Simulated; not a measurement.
**In₂O₃: do the settings matter for the field gradients?**

Cell: a COD entry, atoms as given.

Space group R-3c:H (No. 167); a = 5.4870, c = 14.5100 Å, γ = 120.00°.

| site | Wyckoff | site symmetry | x | y | z |
| --- | --- | --- | --- | --- | --- |
| In | 12c | 3. | 0.0000 | 0.0000 | 0.3573 |
| O | 18e | .2 | 0.9647 | 0.3333 | 0.5833 |

One atom of each set is listed; the run and its k-mesh use a cell of 10 atoms with edges of 5.78, 5.78, 5.78 Å.

Reference run. Computed with an electronic-structure code: DFT, PBE, plane waves and PAW, scalar-relativistic, 420 eV cutoff, Γ-centred 7×7×7 k-points, Fermi–Dirac smearing 0.02 eV.

(1) The input is changed as follows: `scf.convergence.dr2_threshold`: not typed → 1e-06; `hamiltonian.xc`: pbe → pbesol. What happens to V_zz (10²¹ V/m²) and η?

Results:

(1) 

| site | V_zz reference | η reference | V_zz changed | η changed |
| --- | --- | --- | --- | --- |
| In | 4.85 | 0.00 | 4.84 | 0.00 |
| O | -4.54 | 0.54 | -4.51 | 0.54 |

The largest change of V_zz is on O, from -4.54 to -4.51. In per cent, |V_zz| changes by 0 on In, -1 on O (all sites that start above 0.5). SCF iterations: 6 and 6. New warnings: force scf threshold loose, stress scf threshold loose.

On the reference run: At this cell the PBE pressure is 8 GPa, so with PBE the cell would grow if it were relaxed. Without spin–orbit coupling (the program notes it for In) the gradients can shift by some per cent, and by up to a factor of two, as the program warns.

Of two timed runs behind this (inputs of 10 atoms), the shorter took 6.2 s of wall time and the longer 6.5 s, on 4 threads of Arm Neoverse V2. Launch command: `dft run input.yaml --threads 4 --pin off --max-ram 8192MiB --backend cpu --events-out ev --progress --plain --runs-dir out`. The hosts were shared, so the times are rough. The program was a development build.
